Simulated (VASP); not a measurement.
# Al5HO8 (P6_3mc) in VASP: single point with PBE

Aim: the single point of Al5HO8 with PBE.

The COD entry that gives the cell may itself be a prediction, so a difference from it is no test against experiment.

All numbers are computed with VASP 6.6.1; they aren't measurements. Logs are shortened: lines on timing, memory, paths and dates and some standing lists are left out, and cuts for length are marked.

**1. Starting point**

It takes space group P6_3mc (No. 186, hexagonal). The conventional cell has a = 5.615 Å, b = 5.615 Å, c = 8.824 Å, α = 90.00°, β = 90.00°, γ = 120.00°. Al (site symmetry m) has 6 O at 1.85 to 1.97 Å as nearest neighbours. Al (site symmetry 3m) has 6 O at 1.87 to 2.03 Å as nearest neighbours. Al (site symmetry 3m) is surrounded by 4 O at 1.81 to 1.83 Å. H (site symmetry 3m) is surrounded by 1 O at 0.99 Å. O (site symmetry m) has 3 Al at 1.85 to 1.87 Å as nearest neighbours. O (site symmetry m) has 4 Al at 1.81 to 2.03 Å as nearest neighbours. O (site symmetry 3m) is surrounded by 1 H at 0.99 Å. O (site symmetry 3m) has 4 Al at 1.83 to 1.90 Å as nearest neighbours.

The cell comes from a database or a generator and needn't be the stable form of this composition.

**2. Single point, PBE**

INCAR reads:

```
  ALGO = Fast
  EDIFF = 1E-6
  ENCUT = 520
  GGA = PE
  ISIF = 2
  ISMEAR = -1
  LASPH = T
  LCHARG = F
  LREAL = Auto
  LWAVE = F
  NBANDS = 84
  NELM = 100
  PREC = Accurate
  SIGMA = 0.02
```

KPOINTS reads:

```
k-points
0
Gamma
  4 4 2
```

POSCAR reads:

```
Al5HO8
1.0
    5.6153273728      0.0000000000      0.0000000000
   -2.8076636864      4.8630161554      0.0000000000
    0.0000000000      0.0000000000      8.8241000000
Al H O
10 2 16
Direct
    0.3314962286      0.1657481143      0.1420502164
    0.6685037714      0.8342518857      0.6420502164
    0.8342518857      0.1657481143      0.1420502164
    0.1657481143      0.8342518857      0.6420502164
    0.3333333333      0.6666666667      0.3484220474
    0.6666666667      0.3333333333      0.8484220474
    0.6666666667      0.3333333333      0.4605563698
    0.3333333333      0.6666666667      0.9605563698
    0.8342518857      0.6685037714      0.1420502164
    0.1657481143      0.3314962286      0.6420502164
    0.0000000000      0.0000000000      0.9105991218
    0.0000000000      0.0000000000      0.4105991218
    0.1658135068      0.8341864932      0.2449903127
    0.8341864932      0.1658135068      0.7449903127
    0.6683729864      0.8341864932      0.2449903127
    0.3316270136      0.1658135068      0.7449903127
    0.0290731946      0.5145365973      0.5064511205
    0.9709268054      0.4854634027      0.0064511205
    0.4854634027      0.5145365973      0.5064511205
    0.5145365973      0.4854634027      0.0064511205
    0.0000000000      0.0000000000      0.5225936397
    0.0000000000      0.0000000000      0.0225936397
    0.6666666667      0.3333333333      0.2534338721
    0.3333333333      0.6666666667      0.7534338721
    0.1658135068      0.3316270136      0.2449903127
    0.8341864932      0.6683729864      0.7449903127
    0.5145365973      0.0290731946      0.0064511205
    0.4854634027      0.9709268054      0.5064511205
```

Potentials or basis: VASP PAW PBE potentials, release 64 (Al, H, O).

Launch:

```
cat potpaw_PBE.64/Al/POTCAR potpaw_PBE.64/H/POTCAR potpaw_PBE.64/O/POTCAR > POTCAR
mpirun -np 1 vasp_std > vasp.out
```

OUTCAR:

```text
EDIFF = 1E-6
   ENCUT = 520
   GGA = PE
   ISIF = 2
   ISMEAR = -1
   LASPH = T
   LREAL = Auto
   NELM = 100
   PREC = Accurate

 ion  position               nearest neighbor table
   1  0.331  0.166  0.142-  13 1.85  25 1.85  23 1.90  22 1.93  20 1.97  27 1.97   9 2.79   3 2.79
                             9 2.82   3 2.82   6 3.06   8 3.23   8 3.23   7 3.25   5 3.35   5 3.35
   2  0.669  0.834  0.642-  14 1.85  26 1.85  24 1.90  21 1.93  19 1.97  28 1.97  10 2.79   4 2.79
                            10 2.82   4 2.82   5 3.06   7 3.23   7 3.23   8 3.25   6 3.35   6 3.35
   3  0.834  0.166  0.142-  15 1.85  25 1.85  23 1.90  22 1.93  18 1.97  27 1.97   9 2.79   1 2.79
                             9 2.82   1 2.82   6 3.06   8 3.23   8 3.23   7 3.25   5 3.35   5 3.35
   4  0.166  0.834  0.642-  16 1.85  26 1.85  24 1.90  21 1.93  17 1.97  28 1.97  10 2.79   2 2.79
                            10 2.82   2 2.82   5 3.06   7 3.23   7 3.23   8 3.25   6 3.35   6 3.35
   5  0.333  0.667  0.348-  13 1.87  25 1.87  15 1.87  28 2.03  17 2.03  19 2.03   4 3.06  10 3.06
                             2 3.06   1 3.35   9 3.35   3 3.35   3 3.35   1 3.35   9 3.35
   6  0.667  0.333  0.848-  14 1.87  26 1.87  16 1.87  27 2.03  18 2.03  20 2.03   3 3.06   9 3.06
                             1 3.06   2 3.35  10 3.35   4 3.35   4 3.35   2 3.35  10 3.35
   7  0.667  0.333  0.461-  28 1.81  17 1.81  19 1.81  23 1.83   2 3.23  10 3.23   4 3.23   4 3.23
                             2 3.23  10 3.23   3 3.25   9 3.25   1 3.25
   8  0.333  0.667  0.961-  27 1.81  18 1.81  20 1.81  24 1.83   1 3.23   9 3.23   3 3.23   3 3.23
                             1 3.23   9 3.23   4 3.25  10 3.25   2 3.25
   9  0.834  0.669  0.142-  13 1.85  15 1.85  23 1.90  22 1.93  18 1.97  20 1.97   1 2.79   3 2.79
                             3 2.82   1 2.82   6 3.06   8 3.23   8 3.23   7 3.25   5 3.35   5 3.35
  10  0.166  0.331  0.642-  14 1.85  16 1.85  24 1.90  21 1.93  17 1.97  19 1.97   2 2.79   4 2.79
                             2 2.82   4 2.82   5 3.06   7 3.23   7 3.23   8 3.25   6 3.35   6 3.35
  11  0.000  0.000  0.911-  22 0.99
  12  0.000  0.000  0.411-  21 0.99
  13  0.166  0.834  0.245-   1 1.85   9 1.85   5 1.87
  14  0.834  0.166  0.745-   2 1.85  10 1.85   6 1.87
  15  0.668  0.834  0.245-   3 1.85   9 1.85   5 1.87
  16  0.332  0.166  0.745-   4 1.85  10 1.85   6 1.87
  17  0.029  0.515  0.506-   7 1.81   4 1.97  10 1.97   5 2.03
  18  0.971  0.485  0.006-   8 1.81   3 1.97   9 1.97   6 2.03
  19  0.485  0.515  0.506-   7 1.81   2 1.97  10 1.97   5 2.03
  20  0.515  0.485  0.006-   8 1.81   1 1.97   9 1.97   6 2.03
  21  0.000  0.000  0.523-  12 0.99  10 1.93   2 1.93   4 1.93
  22  0.000  0.000  0.023-  11 0.99   9 1.93   1 1.93   3 1.93
  23  0.667  0.333  0.253-   7 1.83   3 1.90   9 1.90   1 1.90
  24  0.333  0.667  0.753-   8 1.83   4 1.90  10 1.90   2 1.90
  25  0.166  0.332  0.245-   1 1.85   3 1.85   5 1.87
  26  0.834  0.668  0.745-   2 1.85   4 1.85   6 1.87
  27  0.515  0.029  0.006-   8 1.81   3 1.97   1 1.97   6 2.03
  28  0.485  0.971  0.506-   7 1.81   4 1.97   2 1.97   5 2.03

  LATTYP: Found a hexagonal cell.
 ALAT       =     5.6153273728
 C/A-ratio  =     1.5714310875

  Lattice vectors:

 A1 = (   5.6153273728,   0.0000000000,   0.0000000000)
 A2 = (  -2.8076636864,   4.8630161554,   0.0000000000)
 A3 = (   0.0000000000,   0.0000000000,   8.8241000000)

Analysis of symmetry for initial positions (statically):
=====================================================================
 Subroutine PRICEL returns:
 Original cell was already a primitive cell.

 Routine SETGRP: Setting up the symmetry group for a
 hexagonal supercell.

 Subroutine GETGRP returns: Found 12 space group operations
 (whereof  6 operations were pure point group operations)
 out of a pool of 24 trial point group operations.

The static configuration has the point symmetry C_3v.
 The point group associated with its full space group is C_6v.

Analysis of symmetry for dynamics (positions and initial velocities):
=====================================================================
 Subroutine PRICEL returns:
 Original cell was already a primitive cell.

 Routine SETGRP: Setting up the symmetry group for a
 hexagonal supercell.

 Subroutine GETGRP returns: Found 12 space group operations
 (whereof  6 operations were pure point group operations)
 out of a pool of 24 trial point group operations.

The dynamic configuration has the point symmetry C_3v.
 The point group associated with its full space group is C_6v.

 Subroutine INISYM returns: Found 12 space group operations
 (whereof  6 operations are pure point group operations),
 and found     1 'primitive' translations

----------------------------------------------------------------------------------------

                                     Primitive cell

[... 85 lines left out ...]

  Length of vectors
     0.051408425  0.051408425  0.056663002

  Shift w.r.t. Gamma in fractional coordinates (k-lattice)
     0.000000000  0.000000000  0.000000000

 Subroutine IBZKPT returns following result:
 ===========================================

 Found      8 irreducible k-points:

 Following reciprocal coordinates:
            Coordinates               Weight
  0.000000  0.000000  0.000000      1.000000
  0.250000 -0.000000  0.000000      6.000000
  0.500000 -0.000000  0.000000      3.000000
  0.250000  0.250000  0.000000      6.000000
  0.000000  0.000000  0.500000      1.000000
  0.250000 -0.000000  0.500000      6.000000
  0.500000 -0.000000  0.500000      3.000000
  0.250000  0.250000  0.500000      6.000000
   k-points           NKPTS =      8   k-points in BZ     NKDIM =      8   number of bands    NBANDS=     84
   number of dos      NEDOS =    301   number of ions     NIONS =     28
   total plane-waves  NPLWV = 123480
   dimension x,y,z NGX =    42 NGY =   42 NGZ =   70
   dimension x,y,z NGXF=    84 NGYF=   84 NGZF=  140
   ions per type =              10   2  16
   NGX,Y,Z   is equivalent  to a cutoff of  12.43, 12.43, 13.19 a.u.
   NGXF,Y,Z  is equivalent  to a cutoff of  24.87, 24.87, 26.38 a.u.
 SYSTEM =  unknown system
   PREC   = accura    normal or accurate (medium, high low for compatibility)
   ISTART =      0    job   : 0-new  1-cont  2-samecut
   ICHARG =      2    charge: 1-file 2-atom 10-const
   ISPIN  =      1    spin polarized calculation?
   LNONCOLLINEAR =      F non collinear calculations
   LSORBIT =      F    spin-orbit coupling
   LASPH  =      T    aspherical Exc in radial PAW
   ENCUT  =  520.0 eV  38.22 Ry    6.18 a.u.  10.44 10.44 16.41*2*pi/ulx,y,z
   NELM   =    100;   NELMIN=  2; NELMDL= -5     # of ELM steps
   EDIFF  = 0.1E-05   stopping-criterion for ELM
   LREAL  =      T    real-space projection
   EDIFFG = 0.1E-04   stopping-criterion for IOM
   NSW    =      0    number of steps for IOM
   IBRION =     -1    ionic relax: 0-MD 1-quasi-New 2-CG
   NFREE  =      0    steps in history (QN), initial steepest desc. (CG)
   ISIF   =      2    stress and relaxation
   ISYM   =      2    0-nonsym 1-usesym 2-fastsym
   POTIM  = 0.5000    time-step for ionic-motion
   TEBEG  =    0.0;   TEEND  =   0.0 temperature during run
   PSTRESS=    0.0 pullay stress
   NELECT =     128.0000    total number of electrons
   NUPDOWN=      -1.0000    fix difference up-down
   EMIN   =  10.00;   EMAX   =-10.00  energy-range for DOS
   EFERMI =   0.00;   METHOD = LEGACY
   ISMEAR =    -1;   SIGMA  =   0.02  broadening in eV -4-tet -1-fermi 0-gaus
   EFERMI_NEDOS =   21; number of points for ismear=-14 and -15
   IALGO  =     68    algorithm
   IMIX   =      4    mixing-type and parameters
     AMIX     =   0.40;   BMIX     =  1.00
     AMIX_MAG =   1.60;   BMIX_MAG =  1.00
  volume/ion in A,a.u.               =       8.61        58.08
  Fermi-wavevector in a.u.,A,eV,Ry     =   1.325850  2.505493 23.917388  1.757878
  Thomas-Fermi vector in A             =   2.455280
   LORBIT       =      0    0 simple, 1 ext, 2 COOP (PROOUT), +10 PAW based schemes
   GGA     = PE    functional components
   LHFCALC =     F    Hartree Fock is set to
   AEXX    =    0.0000 exact exchange contribution
   IVDW    =     0    specifies the selected vdW correction
   LEPSILON=     F    determine dielectric tensor
   LRPA    =     F    only Hartree local field effects (RPA)
 non-spin polarized calculation
 RMM-DIIS sequential band-by-band and
  energy-cutoff  :      520.00
  volume of cell :      240.96
 maximum number of plane-waves:      6549
 NGX is ok and might be reduce to    42
   NGX = 21   NGY = 21   NGZ = 33

 number of electron     128.0000012 magnetization

 Free energy of the ion-electron system (eV)
  ---------------------------------------------------
  ext. energy  EPLUGINS =         0.00000000
  ---------------------------------------------------
  free energy    TOTEN  =      -201.94294552 eV

  energy without entropy =     -201.94294552  energy(sigma->0) =     -201.94294552

 E-fermi :   6.1715     XC(G=0): -11.2744

 val. band max:        5.7453027597   @ k =   0.0000   0.0000   0.0000
 cond. band min:      10.6111353867   @ k =   0.0000   0.0000   0.0000
 fundamental gap:      4.8658326271
 Fermi energy:         6.1714636678

 k-point     1 :       0.0000    0.0000    0.0000
  band No.  band energies     occupation
      1     -14.2909      2.00000
      2     -13.9930      2.00000
      3     -13.2269      2.00000
      4     -13.0164      2.00000
      5     -12.4856      2.00000
      6     -12.0083      2.00000
[... 621 lines left out ...]
     75      15.7127      0.00000
     76      15.7129      0.00000
 [bands above 76 left out]

------------------------ aborting loop because EDIFF is reached ----------------------------------------

  FORCE on cell =-STRESS in cart. coord.  units (eV):
  Direction    XX          YY          ZZ          XY          YZ          ZX
  --------------------------------------------------------------------------------------
  -------------------------------------------------------------------------------------
  Total        3.0738926      3.0738926      2.2985476      0.0000000      0.0000000     -0.0000000
  in kB       20.4384549     20.4384549     15.2831496      0.0000000      0.0000000     -0.0000000
  external PRESSURE =      18.7200198 kB  Pullay stress =       0.0000000 kB

 VOLUME and BASIS-vectors are now :
 -----------------------------------------------------------------------------
  energy-cutoff  :      520.00
  volume of cell :      240.96
      direct lattice vectors                 reciprocal lattice vectors
     5.615327373  0.000000000  0.000000000     0.178084007  0.102816849  0.000000000
    -2.807663686  4.863016155  0.000000000     0.000000000  0.205633699  0.000000000
     0.000000000  0.000000000  8.824100000     0.000000000  0.000000000  0.113326005

 POSITION                                       TOTAL-FORCE (eV/Angst)
 -----------------------------------------------------------------------------------
      1.39609      0.80604      1.25347        -0.004524     -0.002612     -0.003388
      1.41157      4.05698      5.66552         0.004524      0.002612     -0.003388
      4.21923      0.80604      1.25347         0.004524     -0.002612     -0.003388
     -1.41157      4.05698      5.66552        -0.004524      0.002612     -0.003388
     -0.00000      3.24201      3.07451        -0.000000     -0.000000      0.007591
      2.80766      1.62101      7.48656        -0.000000     -0.000000      0.007591
[... 20 lines left out ...]
      2.80766      0.14138      0.05693        -0.000000      0.006511      0.002614
      0.00000      4.72163      4.46898        -0.000000     -0.006511      0.002614
 -----------------------------------------------------------------------------------
    total drift:                                0.000000      0.000000      0.015128

  FREE ENERGIE OF THE ION-ELECTRON SYSTEM (eV)
  ---------------------------------------------------
  free  energy   TOTEN  =      -201.9429455235 eV

  energy  without entropy=     -201.9429455234  energy(sigma->0) =     -201.94294552
```

Run time: 2 min. Hardware: 1 thread of Intel Xeon 6975P-C (Granite Rapids), shared host; peak memory 0.4 GiB.

Results:

- Free energy: -201.9429 eV
- Pressure: 1.9 GPa
- Largest force: 0.058 eV/Å
- Band gap on the k mesh: 4.87 eV, direct

Forces on the atoms (eV/Å):
```
Al  -0.005 -0.003 -0.003
Al   0.005  0.003 -0.003
Al   0.005 -0.003 -0.003
Al  -0.005  0.003 -0.003
Al   0.000  0.000  0.008
Al   0.000  0.000  0.008
Al   0.000  0.000 -0.008
Al   0.000  0.000 -0.008
Al   0.000  0.005 -0.003
Al   0.000 -0.005 -0.003
H    0.000  0.000 -0.058
H    0.000  0.000 -0.058
O    0.016 -0.009  0.005
O   -0.016  0.009  0.005
O   -0.016 -0.009  0.005
O    0.016  0.009  0.005
O    0.006  0.003  0.003
O   -0.006 -0.003  0.003
O   -0.006  0.003  0.003
O    0.006 -0.003  0.003
O    0.000  0.000  0.055
O    0.000  0.000  0.055
O    0.000  0.000 -0.009
O    0.000  0.000 -0.009
O    0.000  0.019  0.005
O    0.000 -0.019  0.005
O    0.000  0.007  0.003
O    0.000 -0.007  0.003
```

Stress tensor (GPa, compression positive):
```
2.04 0.00 0.00
0.00 2.04 0.00
0.00 0.00 1.53
```

Levels at points of the mesh, in eV from the valence-band top:
```csv
k point,band 61,band 62,band 63,band 64,band 65,band 66,band 67,band 68
"(0.00, 0.00, 0.00)",-0.31,-0.31,0.00,0.00,4.87,6.64,7.38,7.47
"(0.50, 0.00, 0.00)",-0.62,-0.46,-0.21,-0.20,7.06,7.45,7.96,8.31
"(0.00, 0.00, 0.50)",-0.20,-0.20,-0.20,-0.20,5.81,5.81,7.53,7.53
"(0.50, 0.00, 0.50)",-0.59,-0.59,-0.17,-0.17,7.38,7.38,7.85,7.85
```

PBE gaps usually lie below the measured ones, often by a third to a half.
